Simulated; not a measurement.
# ScAs (database structure): how the settings move a single-point run

How sensitive is a single-point run of ScAs (database structure) to its settings? A reference run comes first, then four runs with altered input.

Computed with an electronic-structure code (reference: DFT PBE, plane waves, PAW, scalar-relativistic, no spin polarisation, unless a step's input says otherwise).

### 1 The system as given

Symmetry: Fm-3m, No. 225, cubic system. The conventional cell has a = 5.462 Å, b = 5.462 Å, c = 5.462 Å, α = 90.00°, β = 90.00°, γ = 90.00°. As (site symmetry m-3m) has 6 Sc at 2.73 Å as nearest neighbours. Around Sc (site symmetry m-3m) lie 6 As at 2.73 Å.

Structure file:

```cif
data_structure
_symmetry_space_group_name_H-M 'Fm-3m'
_symmetry_Int_Tables_number 225
_cell_length_a 5.4621
_cell_length_b 5.4621
_cell_length_c 5.4621
_cell_angle_alpha 90.000
_cell_angle_beta 90.000
_cell_angle_gamma 90.000
_cell_volume 162.96
loop_
_atom_site_label
_atom_site_type_symbol
_atom_site_symmetry_multiplicity
_atom_site_Wyckoff_symbol
_atom_site_fract_x
_atom_site_fract_y
_atom_site_fract_z
_atom_site_occupancy
As1 As 4 b 0.50000 0.00000 0.00000 1
Sc1 Sc 4 a 0.00000 0.00000 0.00000 1
```

### 2 Reference

File input.yaml:

```yaml
crystal:
  lattice:
    - [0.0, 2.731028, 2.731028]
    - [2.731028, 0.0, 2.731028]
    - [2.731028, 2.731028, 0.0]
  atoms:
    - { symbol: As, position: [0.5, 0.5, 0.5] }
    - { symbol: Sc, position: [0.0, 0.0, 0.0] }
  symmetry: { tolerance: 0.0003 }
kpoints:
  mp_grid: { grid: [6, 6, 6], shift: [0, 0, 0] }
magnetization:
  spin_polarized: false
scf:
  occupations: { method: fermi_dirac }
hamiltonian:
  pseudopotentials: { kind: paw }
  xc: pbe
basis:
  ecutwfc: 420
output:
  forces: true
  stress: true
  eigenvalues: true
```

On the command line:

```
$ dft run input.yaml --threads 1 --pin off --max-ram 2560MiB --backend cpu --events-out ev --progress --plain --runs-dir out
```

### 3 Variant: mp_grid.grid [3, 3, 3], accuracy high

input.yaml: that of step 2 with these lines changed.

```diff
@@ -10,3 +10,3 @@
 kpoints:
-  mp_grid: { grid: [6, 6, 6], shift: [0, 0, 0] }
+  mp_grid: { grid: [3, 3, 3], shift: [0, 0, 0] }
 magnetization:
@@ -24 +24,6 @@
   eigenvalues: true
+  write_density: true
+  write_potential: true
+  elf: true
+  volumetric_format: npy
+accuracy: high
```

### 4 Changing settings: mp_grid.grid [5, 5, 5], eigensolver.kind davidson, chi_scale 0.1

input.yaml: that of step 2 with these lines changed.

```diff
@@ -10,3 +10,3 @@
 kpoints:
-  mp_grid: { grid: [6, 6, 6], shift: [0, 0, 0] }
+  mp_grid: { grid: [5, 5, 5], shift: [0, 0, 0] }
 magnetization:
@@ -15,2 +15,4 @@
   occupations: { method: fermi_dirac }
+  eigensolver: { kind: davidson }
+  initial_density: { chi_scale: 0.1 }
 hamiltonian:
```

### 5 Changed: mixing.algorithm broyden, mixing.beta 0.9, mixing.ndim 8

input.yaml: that of step 2 with these lines changed.

```diff
@@ -15,2 +15,3 @@
   occupations: { method: fermi_dirac }
+  mixing: { algorithm: broyden, beta: 0.9, ndim: 8 }
 hamiltonian:
```

### 6 A run with other settings

input.yaml: that of step 2 with these lines changed.

```diff
@@ -10,3 +10,3 @@
 kpoints:
-  mp_grid: { grid: [6, 6, 6], shift: [0, 0, 0] }
+  mp_grid: { grid: [6, 5, 7], shift: [0, 0, 0] }
 magnetization:
@@ -15,2 +15,3 @@
   occupations: { method: fermi_dirac }
+  max_iter: 60
 hamiltonian:
```

(Steps that only read results are left out.)

What does the calculation give? Wanted: for each run, ending; energy change; pressure; gap; force.

As calculated:

```csv
run,ending,energy change,pressure (GPa),gap (eV),force (eV/Å),cycles,time
reference,converged,0,1.1,0.00,0.00,6,2.6 s
"1: mp_grid.grid [3, 3, 3], accuracy high",converged,+93.9 meV/atom,1.7,0.00,0.00,7,1.8 s
"2: mp_grid.grid [5, 5, 5], eigensolver.kind davidson, chi_scale 0.1",converged,+3.4 meV/atom,1.1,0.00,0.00,7,3.3 s
"3: mixing.algorithm broyden, mixing.beta 0.9, mixing.ndim 8",converged,0.0 meV/atom,1.1,0.00,0.00,6,3.2 s
"4: mp_grid.grid [6, 5, 7]",converged,-0.9 meV/atom,1.1,0.00,0.00,6,8.4 s
```

Times don't compare one to one where runs were asked for different outputs or read a saved state (see the inputs); cycles may leave out searches for a lower state.

Residual by cycle in the longest SCF loop of each run; runs are numbered as in the table. The quantity is the density residual dr2, in eV.

```csv
cycle,reference,run 1,run 2,run 3,run 4
1,1.3e-4,0.00162,0.548,1.3e-4,2.7e-4
2,1.7e-5,1.1e-4,0.0564,2.3e-4,7.8e-5
3,1.7e-6,5.8e-6,0.00339,3.1e-5,1.5e-5
4,3.4e-8,2.1e-7,3.8e-4,5.2e-7,1.3e-6
5,9.7e-10,1.6e-8,1.7e-5,4.1e-8,1.6e-7
6,1.0e-11,1.2e-10,7.6e-7,4.1e-9,8.1e-9
7,-,1.4e-12,8.4e-8,-,-
```

Of the converged runs whose energies compare with the reference's, «mp_grid.grid [3, 3, 3], accuracy high» moves the energy most (+93.9 meV/atom) and «mixing.algorithm broyden, mixing.beta 0.9, mixing.ndim 8» least (0.0 meV/atom).

Cost: 5 timed runs behind this (inputs of 2 atoms) took 1.8 to 8.4 s of wall time each (median 3.2 s), on one thread (processor not recorded). The program was a development build.
